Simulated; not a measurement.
Crystal: ZnAu.

```
CELL_PARAMETERS angstrom
3.14700 0.00000 0.00000
0.00000 3.14700 0.00000
0.00000 0.00000 3.14700
ATOMIC_POSITIONS crystal
Au 0.00000 0.00000 0.00000
Zn 0.50000 0.50000 0.50000
```

Base run:

* Program: an electronic-structure code
* Functional: r2SCAN
* Potentials or basis: all-electron LAPW, scalar-relativistic
* Cutoff: 267 eV (chosen from the basis error)
* Basis error allowed: 0.001 eV/atom
* k mesh: 8 × 8 × 8
* Occupations: fermi-dirac, width 0.05 eV
* Spin: no spin polarisation

Its results: pressure 0.5 GPa.

Task: The run is repeated on the same cell with these changes: functional from r2SCAN to LDA. What comes out?

Result: Pressure -6.6 GPa.

Timing: of two timed runs behind this (inputs of 2 atoms), the shorter took 21 s of wall time and the longer 22 s, on one thread of AMD EPYC 7R13 (Zen 3). The hosts were shared, so the times are rough. The program was a development build.
